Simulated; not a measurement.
# LiVO2F2, one structure, two calculations

Cell: a computed structure from the Materials Project (it need not be an observed phase).

Space group Pca2_1 (No. 29); a = 6.7104, b = 5.0861, c = 8.4650 Å.

| site | Wyckoff | site symmetry | x | y | z |
| --- | --- | --- | --- | --- | --- |
| Li | 4a | 1 | 0.2470 | 0.0287 | 0.2731 |
| V | 4a | 1 | 0.9897 | 0.5459 | 0.9783 |
| O9 | 4a | 1 | 0.0365 | 0.3158 | 0.3037 |
| O10 | 4a | 1 | 0.2461 | 0.6083 | 0.0314 |
| F17 | 4a | 1 | 0.0853 | 0.1788 | 0.6116 |
| F18 | 4a | 1 | 0.0634 | 0.2032 | 0.9200 |

One atom of each set is listed.

First run. Method: Kohn–Sham DFT, PBE, plane waves and PAW, scalar-relativistic, 420 eV cutoff, Γ-centred 4×5×3 k-points, Fermi–Dirac smearing 0.02 eV.

| site | V_zz (10²¹ V/m²) | η |
| --- | --- | --- |
| Li | -0.054 | 0.65 |
| V | -5.32 | 0.23 |
| O9 | -1.54 | 0.32 |
| O10 | 4.29 | 0.63 |
| F17 | 9.50 | 0.13 |
| F18 | 9.56 | 0.08 |

Second run. The same atoms and settings, except that the cutoff is 350 eV.

**Question.** Given the first result, estimate the second.

**Answer.** 

| site | V_zz | η | change of V_zz |
| --- | --- | --- | --- |
| Li | -0.051 | 0.68 | 0.00 |
| V | -5.24 | 0.25 | +0.08 |
| O9 | -1.52 | 0.33 | +0.02 |
| O10 | 4.21 | 0.64 | -0.08 |
| F17 | 9.30 | 0.13 | -0.20 |
| F18 | 9.37 | 0.08 | -0.19 |

The largest change of V_zz is on F17, from 9.50 to 9.30. In per cent, |V_zz| changes by -1 on V, -2 to -1 on O, -2 on F (all sites that start above 0.5).

The largest force is 1.0 eV/Å, so the atoms aren't at the calculated equilibrium and relaxing them would move these values. With these PAW files V_zz is typically within 2 to 3 % of all-electron values, but misses above 10 % occur on Li.

Timing: of two timed runs behind this (inputs of 24 atoms), the shorter needed 32 s of wall time and the longer 41 s, on one thread of Intel Xeon 6975P-C (Granite Rapids). Launch command: `dft run input.yaml --threads 1 --pin off --max-ram 2560MiB --backend cpu --events-out ev --progress --plain --runs-dir out`. The hosts were shared, and the program was a development build.
